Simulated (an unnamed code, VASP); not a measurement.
**MnSb: VASP and the unnamed code over several settings**

```xyz
4
Lattice="4.2046 0.0000 0.0000 -2.1023 3.6413 0.0000 0.0000 0.0000 5.8561" Properties=species:S:1:pos:R:3 pbc="T T T"
Sb    2.1023    1.2138    4.3920
Sb    0.0000    2.4275    1.4640
Mn    0.0000    0.0000    2.9280
Mn    0.0000    0.0000    0.0000
```

Change from the starting cell: volume scaled by 1.04.

Single points on this cell with VASP 6.6.1 and the unnamed code. Each row is one pair of runs. Alike in all rows: spin: collinear, ferromagnetic start; k mesh: 7 × 7 × 5; smearing: fermi-dirac, width 0.05 eV; VASP's potentials, cutoff: VASP PAW PBE potentials, release 64 (Sb, Mn_pv), 520 eV.

| level | unnamed code's potentials, cutoff | gap on the k mesh at the Fermi level (eV), VASP | gap on the k mesh at the Fermi level (eV), the unnamed code | pressure (GPa), VASP | pressure (GPa), the unnamed code | largest component of the traceless stress (GPa), VASP | largest component of the traceless stress (GPa), the unnamed code |
| --- | --- | --- | --- | --- | --- | --- | --- |
| PBE | PseudoDojo standard (PBE files), 1306 eV | none | none | -4.7 | -3.9 | 0.47 | 0.36 |
| PBE | unnamed-code PAW, 420 eV | none | none | -4.7 | -4.7 | 0.47 | 0.47 |
| PBE | JTH PAW, 1950 eV | none | none | -4.7 | -4.7 | 0.47 | 0.45 |

Pressure (GPa): the two programs differ by at most 0.85; largest component of the traceless stress (GPa): the two programs differ by at most 0.117.

A gap of «none» marks a metal or a gap that the smearing closes.

Caveats: only a ferromagnetic start was run, and an antiferromagnetic order may lie lower in energy (some rows).

Wall times: PBE single point in the unnamed code (3 runs), 14 to 38 s each on 1 to 2 threads. They ran on various Arm Neoverse and Intel Xeon processors. The times give a sense of scale, and aren't a controlled comparison. The hosts were shared with other jobs. The unnamed code was a development build.
